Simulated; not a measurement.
CsICl₂: quadrupole couplings from first principles

```xyz
4
Lattice="3.1837 1.8381 4.1459 -3.1837 1.8381 4.1459 0.0000 -3.6762 4.1459" Properties=species:S:1:pos:R:3 pbc="T T T"
Cs    0.0000    0.0000    0.0000
I     0.0000    0.0000    6.2188
Cl    0.0000    0.0000    8.7754
Cl    0.0000    0.0000    3.6622
```

Atoms are numbered in the order listed.

Structure from Materials Project entry mp-22990 (possibly hypothetical), not relaxed further.

Levels of theory: DFT, PBEsol, all-electron PAW with datasets made for the crystal, scalar-relativistic; DFT, PBEsol, PAW with the program's default frozen-core files, scalar-relativistic.

For the crystal-made all-electron datasets (AE datasets): a Γ-centred 5×5×5 k mesh, Fermi–Dirac smearing of 0.02 eV, cutoff 200 eV (chosen by the program for this cell), no spin polarisation. PAW takes a cutoff of 420 eV at this cell (files made with PBE, cores remade for this functional). The runs share mesh, smearing and spin set-up.

No spin–orbit coupling: at heavy atoms the gradients can be off by tens of per cent for that reason.

Vzz is the principal value of largest size of the traceless field-gradient tensor, in 10²¹ V/m², and η = (Vxx − Vyy)/Vzz with |Vzz| ≥ |Vyy| ≥ |Vxx|.

| site | site symmetry | Vzz (η), AE datasets | Vzz (η), PAW |
| --- | --- | --- | --- |
| Cs1 | -3m | 2.87 (η = 0.00) | 2.86 (η = 0.00) |
| I2 | -3m | 172.6 (η = 0.00) | 171.4 (η = 0.00) |
| Cl3 | 3m | 21.94 (η = 0.00) | 22.07 (η = 0.00) |

The Cartesian tensor at I2 from AE datasets, in 10²¹ V/m²:

```
-86.30   0.00   0.00
  0.00 -86.30   0.00
  0.00   0.00 172.59
```

**Question.** Taking Q(Cl-35) = -0.0817 b, what quadrupole coupling constant follows at Cl3 from AE datasets?

**Answer.** Cq = eQVzz/h = 24.180 MHz × -0.0817 × (21.94) = -43.3 MHz.

**Question.** Taking Q(I-127) = -0.696 b, what quadrupole coupling constant follows at I2 from AE datasets?

**Answer.** Cq = eQVzz/h = 24.180 MHz × -0.696 × (172.59) = -2900 MHz.

Of two timed runs behind this (inputs of 4 atoms), the shorter took 35 s of wall time and the longer 36 s, on one thread (processor not recorded). The program was a development build.
